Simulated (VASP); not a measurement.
Input of a VASP 6.6.1 run:

The input INCAR:

```
SYSTEM = BiSe
ALGO = Normal
EDIFF = 1E-8
ENCUT = 520
GGA = PS
ISIF = 2
ISMEAR = -1
LASPH = .True.
LCHARG = .False.
LEFG = .True.
LREAL = .False.
LWAVE = .False.
NBANDS = 18
NELM = 100
PREC = Accurate
SIGMA = 0.01
```

KPOINTS

```
k-points
0
Gamma
  8 8 8
  0 0 0
```

File POSCAR:

```
BiSe
1.0
    0.0000000000      2.9950000000      2.9950000000
    2.9950000000      0.0000000000      2.9950000000
    2.9950000000      2.9950000000      0.0000000000
Bi Se
1 1
Direct
    0.0000000000      0.0000000000      0.0000000000
    0.5000000000      0.5000000000      0.5000000000
```

Potentials or basis: VASP PAW PBE potentials, release 64 (Bi_d, Se).

Launch:

```console
$ cat potpaw_PBE.64/Bi_d/POTCAR potpaw_PBE.64/Se/POTCAR > POTCAR
$ mpirun -np 1 vasp_std > vasp.out
```

**Question.** What does it give for the pressure?

**Answer.** 2.7 GPa.

**Question.** What does it give for the band gap on the k mesh?

**Answer.** None (metal or under the smearing width).

Electric field gradients, principal values (V/Å²):
```
atom     Vxx     Vyy    Vzz
1 Bi  -0.001  -0.001  0.003
2 Se   0.000   0.000  0.000
```

Caveat: the PAW data sets were made with another functional, which shifts forces and pressure a little; spin-orbit coupling is left out, which moves the levels of the heavy elements.

Cost: the VASP run behind this (2 atoms in its input) took 15 s (wall time) on one MPI rank of Intel Xeon Platinum 8488C (Sapphire Rapids). The host was shared, so the time is rough.
